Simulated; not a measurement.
SrTl as a strained film

Theory: DFT PBEsol, scalar-relativistic, plane waves, PAW. Settings: 420 eV cutoff, 14×14×14 k-mesh, Gaussian smearing of 0.10 eV, no spin polarisation.

The relaxed crystal:

```xyz
2
Lattice="4.0214 0.0000 0.0000 0.0000 4.0214 0.0000 0.0000 0.0000 4.0214" Properties=species:S:1:pos:R:3 pbc="T T T"
Sr    0.0000    0.0000    0.0000
Tl    2.0107    2.0107    2.0107
```

The a-b plane is strained alike in both directions, as on a substrate, while c and the atoms relax within the symmetry that the strain leaves. Stress is positive in compression; energies are free energies at the smearing used, per atom. In a metal the modulus and the response of c depend on the k mesh and the smearing, and in simple metals such as Al they can be off by tens of per cent.

Spin–orbit coupling is left out, which can shift energies with elements as heavy as these.

```csv
strain (%),c (Å),σ in plane (GPa),ΔE (meV/atom)
-3.0,4.1311,1.57,9.55
-2.0,4.0895,1.06,4.24
-1.0,4.0519,0.53,1.03
+0.0,4.0214,-0.03,0.00
+1.0,3.9898,-0.58,1.22
+2.0,3.9629,-1.12,4.68
+3.0,3.9361,-1.62,10.29
```

Get the biaxial modulus twice, from the stresses and from the energies of the innermost pair.

From stress: M = −Δσ/Δε = (0.53 − (-0.58)) / 0.020 = 55 GPa. Two in-plane directions each store σε/2, so the energy density is Mε²: M = (mean ΔE)/(V ε²) = 1.12 meV / (32.517 Å³ × 0.010²) × 0.16022 GPa Å³/meV = 55 GPa. The two agree.

How well does Mε², with M from the stresses, predict the outermost points?

10.1 meV predicted against 9.6 computed at -3.0 %; 10.1 meV predicted against 10.3 computed at +3.0 %. The departures hold terms beyond second order and the noise of the energies.

How does c respond, and up to what thickness can a film with 1 % or 2 % misfit stay coherent on a thick substrate?

c answers with ε_c = −0.77 ε. In an isotropic solid that ratio is 2ν/(1 − ν), so ν = r/(2 + r) = 0.28. A film of thickness h stores Mε²h per area, 5.5 mJ/m² per nm at 1 %. The Matthews–Blakeslee balance for pure edge misfit dislocations, h = b/(8πf(1 + ν)) × (ln(h/b) + 1), with b taken as the in-plane vector a = 4.02 Å, solved by iteration, gives 4.2 nm at f = 1 % and 1.4 nm at 2 %. This is an isotropic estimate in which the moduli cancel; the real Burgers vector, glide system, anisotropy and slow kinetics can shift it by a factor of a few, mostly upward.

Wall times with 2 atoms in the input, where recorded: PBEsol single point, 6.7 s on one thread of Arm Neoverse V1; PBEsol cell relaxation (6 runs), 29 to 33 s each on one thread of Intel Xeon 6975P-C (Granite Rapids). Launch command: `dft run input.yaml --threads 1 --pin off --max-ram 2560MiB --backend cpu --events-out ev --progress --plain --runs-dir out`. The times give a sense of scale, and aren't a controlled comparison. The hosts were shared, and the program was a development build.
